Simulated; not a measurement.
**NbH$_{2}$: what changed settings do**

All trials start from this input:

```yaml
crystal:
  lattice:
    - [0.0, 2.2815, 2.2815]
    - [2.2815, 0.0, 2.2815]
    - [2.2815, 2.2815, 0.0]
  atoms:
    - { symbol: Nb, position: [0.0, 0.0, 0.0] }
    - { symbol: H, position: [0.25, 0.25, 0.25] }
    - { symbol: H, position: [0.75, 0.75, 0.75] }
basis:
  ecutwfc: 420
kpoints:
  mp_grid: { grid: [6, 6, 6] }
hamiltonian:
  xc: pbe
scf:
  occupations: { method: gaussian, width: 0.1 }
output:
  forces: true
  stress: true
  eigenvalues: true
```

Command:

```bash
dft run input.yaml --threads 1 --pin off --max-ram 1331MiB --backend cpu --events-out ev --progress --plain --runs-dir out
```

The run converges in 6 SCF iterations on 16 irreducible k-points: pressure -0.64 GPa, no gap.

The inputs are trials, many of them unsound on purpose. Their numbers show the effect of the settings and aren't properties of the material. Each trial's input is given as a difference from the reference's; energies are extrapolated to zero smearing where there is one, and pressure is positive in compression. Charged cells sit in a uniform background, and their pressures hang on that convention.

Trial 1 (volume scaled):

```diff
 crystal:
   lattice:
-    - [0.0, 2.2815, 2.2815]
-    - [2.2815, 0.0, 2.2815]
-    - [2.2815, 2.2815, 0.0]
+    - [0.0, 2.1896324878, 2.1896324878]
+    - [2.1896324878, 0.0, 2.1896324878]
+    - [2.1896324878, 2.1896324878, 0.0]
+  symmetry: { time_reversal: false }
 hamiltonian:
+  dispersion: none
 scf:
-  occupations: { method: gaussian, width: 0.1 }
+  occupations: { method: cold, width: 0.74 }
```

What happens?

The program refuses the input:

```text
Error: inconsistent input (crystal.symmetry.time_reversal, crystal.symmetry.detect): time_reversal: false is refused where crystal.symmetry.detect is not typed false — with detection left on, false cannot take time reversal from the run: detection, or the section that takes its place, decides whether it is kept …
```

Next try, with these keys changed back:

```diff
 crystal:
   lattice:
-    - [0.0, 2.1896324878, 2.1896324878]
-    - [2.1896324878, 0.0, 2.1896324878]
-    - [2.1896324878, 2.1896324878, 0.0]
+    - [0.0, 2.2815, 2.2815]
+    - [2.2815, 0.0, 2.2815]
+    - [2.2815, 2.2815, 0.0]
```

The message stays the same; the change is kept.

Next try, with these keys changed back:

```diff
 crystal:
-  symmetry: { time_reversal: false }
```

The run converges in 5 SCF iterations on 16 irreducible k-points: pressure -0.52 GPa, no gap.

Trial 2:

```diff
+total_charge: 1
 basis:
-  ecutwfc: 420
+  ecutwfc: 210
 hamiltonian:
-  xc: pbe
+  xc: lda
+  dispersion: d3bj
 scf:
+  n_extra_bands: 12
```

What happens?

The run converges in 6 SCF iterations on 16 irreducible k-points: pressure 16.13 GPa (with the neutralising background of the charged cell) (unreliable at so low a cutoff), no gap. It warns that the cutoff lies under the recommended one, 420 eV for these potentials; that the dispersion damping is borrowed from another functional.

Trial 3:

```diff
 crystal:
   atoms:
-    - { symbol: Nb, position: [0.0, 0.0, 0.0] }
+    - { symbol: Nb, position: [0.0, 0.0, 0.0], spin: 0.1 }
 kpoints:
-  mp_grid: { grid: [6, 6, 6] }
+  mp_grid: { grid: [5, 7, 1] }
+  band_path: { path: [VBM, CBM], npoints: 5 }
 scf:
-  occupations: { method: gaussian, width: 0.1 }
+  occupations: { method: cold, width: "0.01 Ry" }
+  lower_state_search: "off"
 output:
+  populations: true
+magnetization:
+  spin_polarized: true
```

How does this run end?

The run converges in 16 SCF iterations on 18 irreducible k-points: energy 180 meV per atom above the reference, pressure 8.46 GPa, largest force 0.381 eV/Å, no gap, cell moment 0.00 μB. It warns that the starting moments were lost; that the state wasn't tested for a lower one; that the mesh lowers the symmetry.

Trial 4 (volume scaled):

```diff
 crystal:
   lattice:
-    - [0.0, 2.2815, 2.2815]
-    - [2.2815, 0.0, 2.2815]
-    - [2.2815, 2.2815, 0.0]
+    - [0.0, 2.1441072429, 2.1441072429]
+    - [2.1441072429, 0.0, 2.1441072429]
+    - [2.1441072429, 2.1441072429, 0.0]
-basis:
-  ecutwfc: 420
+basis: {}
 hamiltonian:
+  dispersion: d3bjatm
 scf:
+  convergence: { dr2_threshold: "1e-8 eV" }
```

What does the program give?

The run converges in 6 SCF iterations on 16 irreducible k-points: pressure 40.19 GPa, no gap. It warns that the SCF threshold is loose for the stress.

Trial 5:

```diff
 basis:
-  ecutwfc: 420
+  ecutwfc: "31 Ry"
+  ecutrho_ratio: 10
 scf:
-  occupations: { method: gaussian, width: 0.1 }
+  occupations: { method: fermi_dirac, width: "300 K" }
```

How does this run end?

The run converges in 6 SCF iterations on 16 irreducible k-points: energy 0.14 meV per atom above the reference, pressure -0.64 GPa, no gap.

Trial 6:

```diff
 crystal:
   atoms:
-    - { symbol: Nb, position: [0.0, 0.0, 0.0] }
+    - { symbol: Nb, position: [0.0, 0.0, 0.0], spin: 4.0 }
 kpoints:
-  mp_grid: { grid: [6, 6, 6] }
+  mp_grid: { grid: [2, 2, 2], shift: [0.07, 0.37, 0.87] }
 scf:
-  occupations: { method: gaussian, width: 0.1 }
+  occupations: { method: methfessel_paxton }
+  lower_state_search: "off"
+  max_iter: 20
 output:
+  populations: true
+magnetization:
+  spin_polarized: true
+  magnetic_field: 10
+relax:
+  adjacent_minimum: "off"
+  f_tol: 0.07
+  max_steps: 10
```

What happens?

The relaxation ends after 4 steps and 32 SCF iterations, 17.3 meV per atom in free energy under its start, at 7.92 Å³/atom: pressure -1.52 GPa, largest force 0.004 eV/Å, no gap, cell moment 0.25 μB (in the typed magnetic field). It warns that the count of filled bands differs between k-points; that the starting moments were lost; that the SCF threshold is loose for the stress; that the mesh lowers the symmetry.

Trial 7:

```diff
 crystal:
   atoms:
-    - { symbol: Nb, position: [0.0, 0.0, 0.0] }
+    - { symbol: Nb, position: [0.0, 0.0, 0.0], spin: 4.0 }
 kpoints:
-  mp_grid: { grid: [6, 6, 6] }
+  mp_grid: { grid: [2, 2, 2] }
 hamiltonian:
-  xc: pbe
+  xc: pw92
 scf:
+  lower_state_search: "off"
+  mixing: { beta: 0.12, preconditioner: kerker_dos }
+  initial_density: { chi_scale: 0, normalization: atom }
+  eigensolver: { kind: davidson, full_accuracy: true }
+  convergence: { dr2_threshold: "1e-12 eV" }
+  max_iter: 95
 output:
+  populations: true
+magnetization:
+  spin_polarized: true
```

What does the program give?

The run converges in 22 SCF iterations on 3 irreducible k-points: pressure -0.42 GPa, no gap, cell moment 0.28 μB. It warns that the starting moments were lost.

Trial 8:

```diff
-basis:
-  ecutwfc: 420
+basis: {}
 kpoints:
-  mp_grid: { grid: [6, 6, 6] }
+  mp_grid: { kspacing: 1.1 }
 hamiltonian:
+  dispersion: d3bjatm
+relax:
+  adjacent_minimum: "off"
+  f_tol: 0.03
+  max_steps: 10
```

How does this run end?

The relaxation ends after 1 step and 6 SCF iterations, 0.00 meV per atom in free energy under its start, at 7.92 Å³/atom: pressure -4.16 GPa, no gap. It warns that the SCF threshold is loose for the stress.

Trial 9:

```diff
 basis:
-  ecutwfc: 420
+  ecutwfc: 570
 scf:
+  convergence: { dr2_threshold: "1e-10 eV" }
```

How does this run end?

The run converges in 7 SCF iterations on 16 irreducible k-points: energy 1.67 meV per atom below the reference, pressure -0.69 GPa, no gap.

Trial 10:

```diff
+total_charge: -1
 basis:
-  ecutwfc: 420
+  ecutrho_ratio: -4
 kpoints:
-  mp_grid: { grid: [6, 6, 6] }
+  mp_grid: { grid: [2, 2, 2] }
 hamiltonian:
+  hubbard: { sites: [{ species: Nb, l: d, u_eff: 4.8 }] }
+  dispersion: d3bjatm
 scf:
-  occupations: { method: gaussian, width: 0.1 }
+  occupations: { method: methfessel_paxton, width: 0.021 }
+  mixing: { algorithm: anderson, ndim: 3 }
+  max_iter: 30
+  convergence: { dr2_threshold: "1e-6 eV" }
 output:
-  forces: true
+  forces: false
```

What does the program give?

The program refuses the input:

```text
Error: YAML parse error: error: line 12 column 18: invalid u32
```

Next try, with these keys changed back:

```diff
-basis:
-  ecutrho_ratio: -4
+basis: {}
```

The run converges in 9 SCF iterations on 3 irreducible k-points: pressure -27.28 GPa (with the neutralising background of the charged cell), no gap. It warns that the count of filled bands differs between k-points; that the SCF threshold is loose for the stress. Under a U the state reached may not be the lowest.

Trial 11 (volume scaled):

```diff
 crystal:
   lattice:
-    - [0.0, 2.2815, 2.2815]
-    - [2.2815, 0.0, 2.2815]
-    - [2.2815, 2.2815, 0.0]
+    - [0.0, 2.1108734637, 2.1108734637]
+    - [2.1108734637, 0.0, 2.1108734637]
+    - [2.1108734637, 2.1108734637, 0.0]
 kpoints:
-  mp_grid: { grid: [6, 6, 6] }
+  mp_grid: { grid: [4, 4, 4] }
 hamiltonian:
-  xc: pbe
+  xc: r2scanh
```

What does the program give?

The run converges in 19 SCF iterations on 8 irreducible k-points: pressure 66.23 GPa, no gap. It warns that the cutoff lies under the recommended one, 500 eV for these potentials; that the count of filled bands differs between k-points; that the threshold of exact exchange is loose for the stress; that the SCF threshold is loose for the stress.

Trial 12:

```diff
-basis:
-  ecutwfc: 420
+basis: {}
 hamiltonian:
+  pseudopotentials: { kind: nc }
```

What happens?

The run converges in 6 SCF iterations on 16 irreducible k-points: at 1116 eV, the cutoff that these potentials take when none is typed, pressure -0.66 GPa, no gap.

Time and hardware: 13 of the runs behind this (inputs of 3 atoms) took 1.4 to 27 s of wall time each (median 3.7 s), on one thread (processor not recorded). Of these: LDA+D3(BJ) single point, 1.4 s; PBE single point (6 runs), 1.9 to 27 s each; PBE+D3(BJ)+ATM relaxation, 3.8 s; PBE+D3(BJ)+ATM+U single point, 4 s; PBE relaxation, 10 s; r2SCANh single point, 20 s. This isn't a like-for-like benchmark. The program was a development build.
